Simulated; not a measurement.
Theory: DFT PBE, scalar-relativistic, plane waves, PAW. Settings: cutoff 420 eV, Γ-centred meshes spaced at most about 0.3 Å⁻¹, and about 0.25 Å⁻¹ or finer for metals (2π included), Gaussian smearing. No spin polarisation.

Each guess is relaxed in cell and atoms at zero pressure, on a coarse mesh first where it starts far from rest and then on a converged one. The steps can't lower the symmetry of the start, but it can rise. Energies are static (0 K, no zero-point motion).

Two unrelaxed guesses for InGa2N3:

A.

```yaml
crystal:
  lattice:
    - [3.53190, 0.00000, 0.00000]
    - [-1.76595, 3.05871, 0.00000]
    - [0.00000, 0.00000, 8.65135]
  atoms:
    - { symbol: In, position: [0.33333, 0.66667, 0.33333] }
    - { symbol: Ga, position: [0.00000, 0.00000, 0.00000] }
    - { symbol: Ga, position: [0.66667, 0.33333, 0.66667] }
    - { symbol: N, position: [0.00000, 0.00000, 0.75000] }
    - { symbol: N, position: [0.66667, 0.33333, 0.41667] }
    - { symbol: N, position: [0.33333, 0.66667, 0.08333] }
```

B.

```yaml
crystal:
  lattice:
    - [3.35160, 0.00000, 0.00000]
    - [0.00000, 3.35160, 0.00000]
    - [0.00000, 0.00000, 7.44527]
  atoms:
    - { symbol: In, position: [0.50000, 0.50000, 0.00000] }
    - { symbol: Ga, position: [0.50000, 0.00000, 0.73987] }
    - { symbol: Ga, position: [0.00000, 0.50000, 0.26013] }
    - { symbol: N, position: [0.50000, 0.00000, 0.38354] }
    - { symbol: N, position: [0.00000, 0.50000, 0.61646] }
    - { symbol: N, position: [0.00000, 0.00000, 0.00000] }
```

**Question.** Which guess leads to the lower structure, and by how much?

**Answer.** A ends lower, by 0.63 eV/atom. A: P3m1 at 15.6 Å³/atom → P3m1 at 13.2 Å³/atom; B: P-4m2 at 13.9 Å³/atom → P-4m2 at 14.9 Å³/atom. Counting N atoms around Ga and In (those within 1.25 times the shortest such distance or 1.15 times the sum of covalent radii, 1.27 where that leaves under three), the end of A has In 4, Ga 4 and the end of B has In 4, Ga 5. End of A. Conventional cell: a = 3.331 Å, c = 8.220 Å. In is surrounded by 4 N at 2.11–2.19 Å; around Ga on its first site lie 4 N at 1.97–2.02 Å; N on its first site is surrounded by 4 Ga at 1.97–2.02 Å; 3 more sites not described. End of B. Conventional cell: a = 3.014 Å, c = 9.837 Å. In has 4 N at 2.13 Å; Ga is surrounded by 5 N at 2.10–2.13 Å; N on a site of symmetry 2mm has 5 Ga at 2.10–2.13 Å; 1 more site not described.

Cells without such a test can be saddle points. Shaken at random and relaxed again, the end of A came back. Neither end is the lowest form computed: that has In and Ga ordered on wurtzite sites, space group Cmc2_1 (No. 36), is reached from a Materials Project cell and lies 61 meV/atom below the better end. Weakly bound directions are ill-defined at this level, which has no dispersion term (P-4m2), and this can change margins and order among such cells. Some structure types and database cells were kept out of the candidates from the start, so a known form may be missing.
